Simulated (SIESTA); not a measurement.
**YN in SIESTA: convergence with Tolerance**

Crystal: YN.

```
CELL_PARAMETERS angstrom
0.00000 2.43850 2.43850
2.43850 0.00000 2.43850
2.43850 2.43850 0.00000
ATOMIC_POSITIONS crystal
Y 0.01193 0.98222 0.01773
N 0.49027 0.50510 0.50827
```

The cell isn't the ideal one: atoms moved at random, drawn with an rms of 0.05 Å.

* Program: SIESTA 5.4.2
* Task: single point
* Functional: PBE
* Potentials or basis: PseudoDojo 0.4 standard (PBE files)
* Basis: DZP (energy shift 0.003 Ry; two zetas on semicore shells)
* Grid cutoff: 800 Ry
* Energy shift: 0.003 Ry
* k mesh: 7 × 7 × 7
* Occupations: fermi-dirac, width 0.05 eV
* Spin: no spin polarisation

These are the settings of the first run; the series varies Tolerance, with any setting tied to it.

Hardware: 1 thread of AMD EPYC 7571 (shared host).

**Question.** The values tried are 0.1, 0.01, 0.001, 0.0001, 1e-05, 1e-06, loosest first. From which on does the energy stay within 1 meV/atom of the tightest run that finished?

**Answer.** From 0.01 on.

| Tolerance | energy less the tightest run, at zero smearing (meV/atom) | pressure (GPa) | largest force (eV/Å) | SCF cycles | CPU time (s) | peak memory (GiB) |
| --- | --- | --- | --- | --- | --- | --- |
| 0.1 | 1.41 | 5.41 | 0.215 | 3 | 88 | 0.32 |
| 0.01 | 0.01 | 4.95 | 0.202 | 6 | 110 | 0.32 |
| 0.001 | 0.00 | 4.92 | 0.202 | 8 | 130 | 0.32 |
| 0.0001 | 0.00 | 4.92 | 0.202 | 9 | 140 | 0.32 |
| 1e-05 | 0.00 | 4.92 | 0.202 | 10 | 150 | 0.32 |
| 1e-06 | 0.00 | 4.92 | 0.202 | 12 | 180 | 0.32 |

Against the tightest run, the pressure stays within 0.1 GPa from 0.01 on; the largest force stays within 0.005 eV/Å from 0.01 on. The tightest run that finished is the yardstick and may itself not be fully converged.

Caveat, for the tightest run too: the basis of atomic orbitals isn't converged, which shifts pressures, moduli and gaps.
